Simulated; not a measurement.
# WO2: what the smearing entropy tells about the Fermi level

The calculation used DFT PBE, scalar-relativistic, plane waves, PAW.

```
W O
1.0
     4.86000    0.00000    0.00000
     0.00000    4.86000    0.00000
     0.00000    0.00000    2.77000
W O
2 4
Direct
  0.00000 0.00000 0.00000
  0.50000 0.50000 0.50000
  0.30000 0.30000 0.00000
  0.20000 0.80000 0.50000
  0.70000 0.70000 0.00000
  0.80000 0.20000 0.50000
```

The plane-wave cutoff is 420 eV, the Γ-centred k-mesh is 8×8×12 and the spin treatment is unpolarised.

The same metal under several smearings of width σ, on one mesh. F is the free energy, TS the smearing's entropy term for the cell of 6 atoms, and E = F + TS. Gaussian occupations are ½ erfc[(ε − μ)/σ], and N counts both spins. Spin–orbit coupling is left out, which shifts the bands of heavy elements.

```
       rule  σ (eV) F − F(narrowest) (meV/atom) TS (meV/cell)
Fermi–Dirac     0.1                       -7.806         90.373
Fermi–Dirac     0.5                     -189.147       2154.541
   Gaussian    0.02                        0.000          0.790
   Gaussian     0.1                       -1.286         15.221
   Gaussian     0.2                       -4.876         55.483
```

Problem. For a density of states N (both spins) that is flat over the smeared range, TS = Nσ²/2 (Gaussian) and (π²/3)Nσ² (Fermi–Dirac). What N does each run give?

Solution.
| rule | σ (eV) | N (states/eV a cell) |
| --- | --- | --- |
| Fermi–Dirac | 0.1 | 2.75 |
| Fermi–Dirac | 0.5 | 2.62 |
| Gaussian | 0.02 | 3.95 |
| Gaussian | 0.1 | 3.04 |
| Gaussian | 0.2 | 2.77 |

Equal entropy needs σ_Gauss = π√(2/3) σ_FD = 2.57 σ_FD, so a Fermi–Dirac width acts like a Gaussian one 2.57 times as large. At moderate widths N lies between 2.75 and 3.04, nearly constant, so the density of states is smooth near the Fermi level and the mesh resolves it. At the narrowest widths only the few mesh levels within σ of μ count, so N can scatter there.

Problem. To second order F = E0 − TS/2 and E = E0 + TS/2. How well does E0 = (E + F)/2 undo the smearing?

Solution.
```tsv
rule	σ (eV)	F − E0(narrowest) (meV/atom)	(E + F)/2 − E0(narrowest) (meV/atom)
Fermi–Dirac	0.1	-7.87	-0.34
Fermi–Dirac	0.5	-189.21	-9.67
Gaussian	0.02	-0.07	0.00
Gaussian	0.1	-1.35	-0.08
Gaussian	0.2	-4.94	-0.32
```

At Fermi–Dirac 0.1 eV the free energy is off by -7.87 meV/atom and the mean by -0.34. What remains is of order σ⁴ plus the mesh error of the narrowest run, which is no exact reference. Forces and stress are derivatives of F, not of E0, so they keep the σ² error.

The entropy gives a finite density of states at the Fermi level, as expected for metallic WO2: W(IV) keeps d electrons in partly filled t2g-derived bands, which mix with O p states in an antibonding way. Ordered by effective width, N falls steadily from 3.95 to 2.62 states/eV a cell. This suggests that the Fermi level lies near a modest local maximum, though the value at the narrowest width may owe more to discrete k-point sampling than to a real peak. The close agreement between Gaussian 0.2 eV and Fermi–Dirac 0.1 eV follows from their similar energy windows. At Fermi–Dirac 0.5 eV, N is an average over much of the d-band structure, so its modest change doesn't prove a flat band.

The cell is ideal rutile with evenly spaced W atoms along c, whereas WO2 is known to adopt a distorted rutile structure with W–W pairs. Pairing splits the d states directed along the chains into bonding and antibonding combinations, so these N values shouldn't be carried over to the real ground-state structure.

Timing: 5 timed runs behind this (PBE single point; inputs of 6 atoms) took 12 to 20 s of wall time each (median 14 s), on one thread of AMD EPYC 7R43 (Zen 3) or Intel Xeon Platinum 8259CL (Skylake/Cascade Lake). Launch command: `dft run input.yaml --threads 1 --pin off --max-ram 2560MiB --backend cpu --events-out ev --progress --plain --runs-dir out`. The hosts were shared, and the program was a development build.
